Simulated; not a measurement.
The calculation used DFT PBE, scalar-relativistic, plane waves, PAW. All cells share a 420 eV cutoff and Γ-centred k meshes spaced at most about 0.3 Å⁻¹ (2π included). No spin polarisation.

Each guess is relaxed in cell and atoms at zero pressure, on a coarse mesh first where it starts far from rest and then on a converged one. The steps can't lower the symmetry of the start, but it can rise. Energies are static (0 K, no zero-point motion).

Two unrelaxed guesses for Cd4Te3Se:

A.

```cif
data_structure
_symmetry_space_group_name_H-M 'P-43m'
_symmetry_Int_Tables_number 215
_cell_length_a 6.1087
_cell_length_b 6.1087
_cell_length_c 6.1087
_cell_angle_alpha 90.000
_cell_angle_beta 90.000
_cell_angle_gamma 90.000
_cell_volume 227.95
loop_
_atom_site_label
_atom_site_type_symbol
_atom_site_symmetry_multiplicity
_atom_site_Wyckoff_symbol
_atom_site_fract_x
_atom_site_fract_y
_atom_site_fract_z
_atom_site_occupancy
Cd1 Cd 4 e 0.25000 0.75000 0.25000 1
Te1 Te 3 d 0.50000 0.00000 0.00000 1
Se1 Se 1 b 0.50000 0.50000 0.50000 1
```

B.

```cif
data_structure
_symmetry_space_group_name_H-M 'P3m1'
_symmetry_Int_Tables_number 156
_cell_length_a 4.3210
_cell_length_b 4.3210
_cell_length_c 14.0978
_cell_angle_alpha 90.000
_cell_angle_beta 90.000
_cell_angle_gamma 120.000
_cell_volume 227.95
loop_
_atom_site_label
_atom_site_type_symbol
_atom_site_symmetry_multiplicity
_atom_site_Wyckoff_symbol
_atom_site_fract_x
_atom_site_fract_y
_atom_site_fract_z
_atom_site_occupancy
Cd1 Cd 1 c 0.66667 0.33333 0.24998 1
Cd2 Cd 1 c 0.66667 0.33333 0.74998 1
Cd3 Cd 1 b 0.33333 0.66667 0.49998 1
Cd4 Cd 1 b 0.33333 0.66667 0.99998 1
Te1 Te 1 c 0.66667 0.33333 0.43795 1
Te2 Te 1 c 0.66667 0.33333 0.93795 1
Te3 Te 1 b 0.33333 0.66667 0.68795 1
Se1 Se 1 b 0.33333 0.66667 0.18795 1
```

Task: Where do they end, and which end is lower?

Result: A ends lower, by 5 meV/atom. A: P-43m at 28.5 Å³/atom → P-43m at 34.6 Å³/atom; B: P3m1 at 28.5 Å³/atom → P3m1 at 34.6 Å³/atom. Counting Se or Te atoms around Cd (for each partner element, those within 1.25 times its shortest distance or 1.15 times the sum of covalent radii, where it is the nearest in units of that sum or under 1.3), the end of A and the end of B both have Cd 4. End of A. Conventional cell: a = 6.515 Å. Around Cd lie 1 Se at 2.72 Å and 3 Te at 2.86 Å; Te is surrounded by 4 Cd at 2.86 Å; Se is surrounded by 4 Cd at 2.72 Å. End of B. Conventional cell: a = 4.605 Å, c = 15.072 Å. Cd on its first site is surrounded by 3 Se at 2.76 Å and 1 Te at 2.87 Å; Te on its first site is surrounded by 4 Cd at 2.84–2.87 Å; Se has 4 Cd at 2.69–2.76 Å; 5 more sites not described.

Ends held by symmetry can be saddle points. Neither end is the lowest form computed: that has Te and Se ordered on zinc blende sites, space group Pmm2 (No. 25), is reached from a Materials Project cell and lies 2 meV/atom below the better end. Spin–orbit coupling, which can matter for Te, is left out. Some types were kept out of the candidates beforehand, so the set may lack a known form.
